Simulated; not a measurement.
# BaAlGeH: stiffness from a series of strains

```
CELL_PARAMETERS angstrom
4.34484 0.00000 0.00000
-2.17242 3.76274 0.00000
0.00000 0.00000 5.21606
ATOMIC_POSITIONS crystal
Ba 0.00000 0.00000 0.00000
Al 0.66667 0.33333 0.53950
Ge 0.33333 0.66667 0.45510
H 0.66667 0.33333 0.87030
```

Atom numbers follow the list: Ba1, Al2, Ge3, H4.

Structure: COD 4302558, as refined from experiment and not relaxed.

Spin–orbit coupling is left out, though it moves levels of the heavy atoms by tenths of an eV or more.

These are results of DFT, PBEsol, all-electron LAPW, scalar-relativistic, not measurements.

The runs use a Γ-centred 8×8×6 k mesh, Fermi–Dirac smearing of 0.02 eV, basis error target 1 meV/atom, no spin polarisation.

The strain is applied along the Cartesian axes of the cell as listed (the other components stay zero). Fractional coordinates are held (clamped ions).

σ is the change of stress from the unstrained cell, whose pressure is -1.19 GPa (positive in compression); in σ tension is positive, so slopes are stress–strain coefficients at that pressure.

Only quantities that a quadratic follows smoothly over the whole series are listed; rougher ones are left out.

```tsv
εzz	σzz (GPa)	σxx (GPa)
-0.0200	-1.77	-0.42
-0.0100	-0.85	-0.20
0.0000	0.00	0.00
0.0200	1.54	0.36
```

Fit the series and read off the stiffness at zero strain.

Least-squares fits y = p0 + p1 x + p2 x² to the rows give σzz (GPa): p1 = 82.7, p2 = -290; σxx (GPa): p1 = 19.5, p2 = -77. So C33 = 83 GPa and C13 = 19 GPa, for these axes.

One run, at εzz = 0.0100, is withheld. Predict its row.

The fits give 0.80, 0.19; the run gave 0.80, 0.19.

Cost: 5 timed runs behind this (inputs of 4 atoms) took 49 to 59 s of wall time each (median 56 s), on one thread of Intel Xeon 6975P-C (Granite Rapids) or Intel Xeon Platinum 8488C (Sapphire Rapids). Launch command: `dft run input.yaml --threads 1 --pin off --max-ram 4096MiB --backend cpu --events-out ev --progress --plain --runs-dir out`. The hosts were shared, and the program was a development build.
